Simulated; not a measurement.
## Tm: all-electron results

```xyz
1
Lattice="-1.9705 1.9705 1.9705 1.9705 -1.9705 1.9705 1.9705 1.9705 -1.9705" Properties=species:S:1:pos:R:3 pbc="T T T"
Tm    0.0000    0.0000    0.0000
```

Structure from Materials Project entry mp-10661 (possibly hypothetical), not relaxed further.

Spin polarisation is left out, and whether a magnetic state lies lower isn't shown here. Semilocal functionals without U also describe localised f shells poorly.

No spin–orbit coupling, which matters for the heavy atoms here.

Method: DFT, r2SCAN, all-electron LAPW, scalar-relativistic.

Numerical set-up: a Γ-centred 12×12×12 k mesh, Fermi–Dirac smearing of 0.08 eV, basis error target 0.5 meV/atom, no spin polarisation.

```
Pressure at this cell                             : 22.8 kbar
Band gap                                          : none: with an odd electron count and no spin polarisation the bands can't all be full, a metal in this set-up (spin order or a larger cell could open a gap)
Density of states at the Fermi level (0.2 eV bin) : 7.20 states/eV per cell
Volume per atom                                   : 30.61 Å³
```

The run behind this took 11 s (wall time) on one thread (processor not recorded). The program was a development build.
